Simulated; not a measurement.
Ac:

```
Ac
1.0
     0.00000    2.65550    2.65550
     2.65550    0.00000    2.65550
     2.65550    2.65550    0.00000
Ac
1
Cartesian
  0.0000 0.0000 0.0000
```

Base run:

| Property | Result |
| --- | --- |
| Program | unnamed code |
| Functional | PBEsol |
| Potentials or basis | all-electron LAPW, non-relativistic |
| Cutoff | 114 eV |
| Density cutoff | 456 eV |
| Basis error allowed | 0.001 eV/atom |
| k mesh | 9 × 9 × 9 |
| Occupations | fermi-dirac, width 0.05 eV |
| Spin | no spin polarisation |

Its results: pressure -7.8 GPa.

**Question.** After a change of settings the same cell gave: pressure 3.8 GPa. Which change was it?
A. functional from PBEsol to r2SCAN; potentials or basis from all-electron LAPW, non-relativistic to all-electron LAPW, scalar-relativistic
B. potentials or basis from all-electron LAPW, non-relativistic to all-electron LAPW, scalar-relativistic
C. functional from PBEsol to LDA; potentials or basis from all-electron LAPW, non-relativistic to all-electron LAPW, scalar-relativistic

**Answer.** B.

Caveats: relativity is left out, which matters for the heavier elements (some runs).

Not every run made on this cell is shown here.

Wall time of the runs: LDA band structure, 2.3 s; PBEsol band structure (5 runs), 2.5 to 4.6 s each; r2SCAN band structure, 3.9 s. They ran on 2 threads of various AMD EPYC and Arm Neoverse processors. The times give a sense of scale, and aren't a controlled comparison. The hosts were shared with other jobs. The program was a development build.
